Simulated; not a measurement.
# Si3N4, one structure, two calculations

Cell: a structure deposited in the COD whose atoms were relaxed with PBE, the cell held.

```cif
data_Si3N4
_symmetry_space_group_name_H-M 'P31c'
_symmetry_Int_Tables_number 159
_cell_length_a 7.7650
_cell_length_b 7.7650
_cell_length_c 5.6275
_cell_angle_alpha 90.000
_cell_angle_beta 90.000
_cell_angle_gamma 120.000
loop_
_atom_site_label
_atom_site_type_symbol
_atom_site_symmetry_multiplicity
_atom_site_Wyckoff_symbol
_atom_site_fract_x
_atom_site_fract_y
_atom_site_fract_z
Si1 Si 6 c 0.5119 0.0824 0.1925
Si7 Si 6 c 0.1676 0.2536 0.9858
N13 N 2 a 0.0000 0.0000 0.9867
N15 N 2 b 0.3333 0.6667 0.6341
N17 N 6 c 0.3442 0.9543 0.9655
N23 N 6 c 0.3187 0.3160 0.2326
```

One atom of each set is listed.

First run. Computed with an electronic-structure code: DFT, PBE, plane waves and PAW, scalar-relativistic, 420 eV cutoff, Γ-centred 4×4×5 k-points, Fermi–Dirac smearing 0.02 eV.

```csv
site,V_zz (10²¹ V/m²),η
Si1,1.55,0.98
Si7,0.88,0.73
N13,-5.52,0.00
N15,-3.81,0.00
N17,-4.57,0.12
N23,-4.41,0.11
```

Second run. The same atoms and settings, except that the gradients are read without the response of the frozen cores to their surroundings (frozen_core: stored), which the first run includes.

Task: Given the first result, estimate the second.

Result: 

| site | V_zz | η | change of V_zz |
| --- | --- | --- | --- |
| Si1 | -1.37 | 0.97 | – |
| Si7 | 0.81 | 0.72 | -0.07 |
| N13 | -5.74 | 0.00 | -0.22 |
| N15 | -3.97 | 0.00 | -0.16 |
| N17 | -4.76 | 0.12 | -0.19 |
| N23 | -4.59 | 0.11 | -0.18 |

The largest change of V_zz along a kept axis is on N13, from -5.52 to -5.74. In per cent, |V_zz| changes by -7 on Si, +4 on N (all sites that start above 0.5, bar those whose gradient vanishes or changes sign or whose main axis turns by over 40°). On Si1 the largest principal value lies along another axis in the second run, so the two V_zz can't be compared directly.

The database positions were far from equilibrium, so the relaxed structure may not be the compound's real one.

Timing: of two timed runs behind this (inputs of 28 atoms), the shorter needed 26 s of wall time and the longer 79 s, on one thread of Intel Xeon 6975P-C (Granite Rapids). Launch command: `dft run input.yaml --threads 1 --pin off --max-ram 3072MiB --backend cpu --events-out ev --progress --plain --runs-dir out`. The hosts were shared, so the times are rough. The program was a development build.
